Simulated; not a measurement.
The following input was run with an electronic-structure code.

```yaml
crystal:
  lattice:
    - [8.057977, 0.015742, -0.615873]
    - [0.032928, 8.135745, -0.416328]
    - [-0.586254, -0.406252, 7.628619]
  atoms:
    - { symbol: "Y", position: [0.221291752, 0.8728365031, 0.3667489439] }
    - { symbol: "Y", position: [0.6642827973, 0.3172294941, 0.3282590421] }
    - { symbol: "Y", position: [0.7566044746, 0.6022063461, 0.7794655049] }
    - { symbol: "Y", position: [0.327732782, 0.7775359589, 0.8484252436] }
    - { symbol: "Y", position: [0.206334662, 0.1474325197, 0.728062728] }
    - { symbol: "Y", position: [0.6130521711, 0.0181481318, 0.6188959605] }
    - { symbol: "Y", position: [0.2799321888, 0.4465176676, 0.116971443] }
    - { symbol: "Y", position: [0.0907332904, 0.4826184719, 0.4977343487] }
    - { symbol: "Y", position: [0.9197591548, 0.0757623627, 0.0110041972] }
    - { symbol: "Y", position: [0.737039799, 0.7504169903, 0.2669783229] }
    - { symbol: Ge, position: [0.9761855585, 0.8369050439, 0.6408835932] }
    - { symbol: Ge, position: [0.5440150181, 0.1330837284, 0.9659826698] }
    - { symbol: Ge, position: [0.4363078881, 0.4269474665, 0.7821490327] }
    - { symbol: Ge, position: [0.8994343436, 0.4462270732, 0.1299775474] }
    - { symbol: Ge, position: [0.9160155576, 0.0650097238, 0.4150717599] }
    - { symbol: Ge, position: [0.8734282462, 0.2768304409, 0.6848062275] }
    - { symbol: Ge, position: [0.287442954, 0.0765723521, 0.0968423482] }
    - { symbol: Ge, position: [0.4729033067, 0.6377391413, 0.4737178555] }
    - { symbol: Ge, position: [0.3491489934, 0.2254861851, 0.4216862297] }
    - { symbol: Ge, position: [0.0324439699, 0.7094697635, 0.057470358] }
basis:
  ecutwfc: 420
kpoints:
  mp_grid: { grid: [3, 3, 4] }
hamiltonian:
  xc: pbe
scf:
  occupations: { method: gaussian, width: 0.1 }
  n_extra_bands: 10
output:
  forces: true
  stress: true
  eigenvalues: true
  populations: true
  dos:
    method: { smearing: { sigma: 0.1, scheme: gaussian } }
    projected: true
    de: 0.02
```

Run as
```bash
dft run input.yaml --threads 2 --pin off --max-ram 5120MiB --backend cpu --events-out ev --progress --plain --runs-dir out
```

Level of theory: DFT PBE, scalar-relativistic, plane waves, PAW.

Abridged output (final results; tables in files aren't shown):

```
SCF 1 converged in 8 iterations: F = -81449.083509 eV  dr2 = 5.88e-8
SCF converged after 8 iterations
Free energy (F): -81449.083509 eV
Harris-Foulkes:  -81449.083509 eV  (|F-HF|=6.13e-8)
Internal energy: -81449.026357 eV  (E = F + TS)
E sigma→0 (E₀):  -81449.054933 eV
Entropy (-TS):   -0.057151 eV (-2.858 meV/atom)
Fermi energy:    10.279909 eV
--- Per-component energies (eV) ---
  E_band       = -2295.509676
  E_kinetic    = 4170.732889
  E_local      = -30734.269509  (includes V_loc(G=0)·N_el)
  E_nonlocal   = 4672.753773
  E_hartree    = 12944.817519
  E_xc         = -2496.473246
  E_vxc        = -2646.821980  (∫ρ·V_xc dr)
  E_paw        = -48443.955794  (= ΣΔE_a)
  E_vpaw       = -3647.532206  (= ΣTr[D̂ρ^β])
  E_aug_tail   = 0.003111  (compensation charges beyond the density's cutoff)
  E_ewald      = -21562.635101
  E_smearing   = -0.057151  (= −TS)
--- Forces (eV/Å), atoms counted from 1 ---
  atom   1  Y      0.08123105    -0.16650911     0.00717500
  atom   2  Y      0.01004403    -0.06797524    -0.06510456
  atom   3  Y     -0.05467633    -0.03950313    -0.06266411
  atom   4  Y     -0.04568160    -0.06778968     0.02743931
  atom   5  Y     -0.05583955     0.08887614     0.01508626
  atom   6  Y     -0.01297106    -0.04933767     0.03439894
  atom   7  Y     -0.12712145    -0.00717793     0.02862802
  atom   8  Y      0.00404422    -0.11333346     0.05154148
  atom   9  Y     -0.03342914    -0.07056390     0.10155490
  atom  10  Y     -0.07207769     0.00239617     0.04097317
  atom  11  Ge     0.07832378     0.00570596     0.01538740
  atom  12  Ge     0.11870729    -0.00151606    -0.02941667
  atom  13  Ge     0.13202746     0.08521810    -0.08159917
  atom  14  Ge     0.11390152    -0.01417201    -0.01065160
  atom  15  Ge    -0.10339447     0.08778788    -0.06915876
  atom  16  Ge     0.01320006     0.04416855    -0.00768942
  atom  17  Ge    -0.04632610    -0.00593424     0.08279153
  atom  18  Ge    -0.01823101     0.08031206    -0.01618151
  atom  19  Ge    -0.01986632     0.10250435     0.02861358
  atom  20  Ge     0.03810736     0.10688541    -0.09111138
--- Stress (GPa, compression-positive) ---
        0.244590      -0.159293      -0.160627
       -0.159293       0.070113      -0.247136
       -0.160627      -0.247136      -0.090147
  P = ⅓ Tr σ = 0.0749 GPa (0.749 kbar)
--- Band table (eV; the first three rows and the last of 19) ---
  k-point 0: bands = ["-32.8050", "-32.6405", "-32.5961", "-32.5558", "-32.4296", "-32.4062", "-32.3868", "-32.3291", "-31.9728", "-31.8589", "-13.9438", "-13.9019", "-13.8868", "-13.8587", "-13.8537", "-13.8380", "-13.8328", "-13.8268", "-13.8078", "-13.8039", "-13.7887", "-13.7778", "-13.7590", "-13.7492", "-13.7450", "-13.7444", "-13.7406", "-13.7378", "-13.7328", "-13.7294", "-13.7248", "-13.7194", "-13.7100", "-13.6984", "-13.6873", "-13.6835", "-13.6784", "-13.6761", "-13.6388", "-13.6169", "-13.5608", "-13.5510", "-13.5431", "-13.5414", "-13.5350", "-13.5271", "-13.5211", "-13.5151", "-13.5113", "-13.5095", "-13.5075", "-13.5019", "-13.4946", "-13.4928", "-13.4833", "-13.4763", "-13.4 ...
  k-point 1: bands = ["-32.8050", "-32.6404", "-32.5961", "-32.5558", "-32.4296", "-32.4062", "-32.3868", "-32.3290", "-31.9728", "-31.8589", "-13.9439", "-13.9019", "-13.8867", "-13.8587", "-13.8537", "-13.8379", "-13.8326", "-13.8268", "-13.8076", "-13.8038", "-13.7886", "-13.7783", "-13.7588", "-13.7494", "-13.7449", "-13.7441", "-13.7408", "-13.7384", "-13.7326", "-13.7298", "-13.7248", "-13.7194", "-13.7094", "-13.6985", "-13.6873", "-13.6838", "-13.6781", "-13.6759", "-13.6388", "-13.6169", "-13.5609", "-13.5509", "-13.5433", "-13.5414", "-13.5355", "-13.5269", "-13.5212", "-13.5151", "-13.5120", "-13.5092", "-13.5076", "-13.5019", "-13.4948", "-13.4925", "-13.4831", "-13.4762", "-13.4 ...
  k-point 2: bands = ["-32.8049", "-32.6404", "-32.5961", "-32.5558", "-32.4296", "-32.4063", "-32.3868", "-32.3290", "-31.9728", "-31.8589", "-13.9439", "-13.9019", "-13.8867", "-13.8588", "-13.8536", "-13.8377", "-13.8324", "-13.8269", "-13.8073", "-13.8036", "-13.7885", "-13.7789", "-13.7586", "-13.7496", "-13.7447", "-13.7439", "-13.7410", "-13.7391", "-13.7325", "-13.7302", "-13.7247", "-13.7194", "-13.7088", "-13.6986", "-13.6873", "-13.6840", "-13.6778", "-13.6758", "-13.6387", "-13.6170", "-13.5610", "-13.5508", "-13.5436", "-13.5414", "-13.5359", "-13.5267", "-13.5213", "-13.5152", "-13.5127", "-13.5090", "-13.5077", "-13.5018", "-13.4949", "-13.4922", "-13.4828", "-13.4762", "-13.4 ...
  k-point 18: bands = ["-32.8049", "-32.6404", "-32.5961", "-32.5558", "-32.4297", "-32.4062", "-32.3868", "-32.3290", "-31.9729", "-31.8588", "-13.9453", "-13.9005", "-13.8868", "-13.8586", "-13.8520", "-13.8374", "-13.8330", "-13.8270", "-13.8078", "-13.8040", "-13.7885", "-13.7785", "-13.7596", "-13.7500", "-13.7454", "-13.7442", "-13.7408", "-13.7384", "-13.7321", "-13.7298", "-13.7244", "-13.7214", "-13.7095", "-13.6981", "-13.6861", "-13.6841", "-13.6781", "-13.6759", "-13.6388", "-13.6168", "-13.5610", "-13.5510", "-13.5436", "-13.5421", "-13.5357", "-13.5267", "-13.5214", "-13.5158", "-13.5123", "-13.5091", "-13.5068", "-13.5011", "-13.4957", "-13.4926", "-13.4834", "-13.4764", "-13. ...
--- Löwdin populations: 20 sites ---
  site symbol q [e]
     0      Y     10.6480
     1      Y     10.5086
     2      Y     10.5407
     3      Y     10.5585
     4      Y     10.6915
     5      Y     10.5386
     6      Y     10.5133
     7      Y     10.4140
     8      Y     10.5042
     9      Y     10.4728
    10     Ge     14.4735
    11     Ge     14.3206
    12     Ge     14.3484
    13     Ge     14.4516
    14     Ge     14.3211
    15     Ge     14.4445
    16     Ge     14.3144
    17     Ge     14.5761
    18     Ge     14.3939
    19     Ge     14.4026
  spilling = 0.002252 (of n_electrons = 250.000000)
```

Self-consistency was reached.

Time: 4.5 min on 2 threads of AMD EPYC (Zen 3), on a shared host, peak memory 1.7 GiB.

The k mesh is coarse.